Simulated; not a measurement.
## TePt: the effect of functional

Crystal: TePt.

```xyz
4
Lattice="1.9816 1.1441 6.6610 -1.9816 1.1441 6.6610 0.0000 -2.2881 6.6610" Properties=species:S:1:pos:R:3 pbc="T T T"
Pt    0.0000    0.0000    2.5911
Pt    0.0000    0.0000   17.3920
Te    0.0000    0.0000    8.0332
Te    0.0000    0.0000   11.9499
```

Alike in all runs:

| Quantity | Value |
| --- | --- |
| Program | unnamed code |
| Task | band structure |
| Potentials or basis | all-electron LAPW, scalar-relativistic |
| Cutoff | 288 eV (chosen from the basis error) |
| Basis error allowed | 0.002 eV/atom |
| k mesh | 8 × 8 × 8 |
| Occupations | fermi-dirac, width 0.05 eV |
| Spin | no spin polarisation |

```tsv
functional	pressure (GPa)	largest force (eV/Å)
PBEsol	-0.3	0.19
LDA	-2.8	0.21
r2SCAN	?	?
```

Task: What does the run with functional r2SCAN give?

Result: Pressure 2.6 GPa; largest force 0.12 eV/Å.

Wall-clock times with 4 atoms in the input: LDA band structure, 69 s; PBEsol band structure, 69 s; r2SCAN band structure, 76 s. They ran on 2 threads of Arm Neoverse V1. This isn't a like-for-like benchmark. The hosts were shared, and the program was a development build.
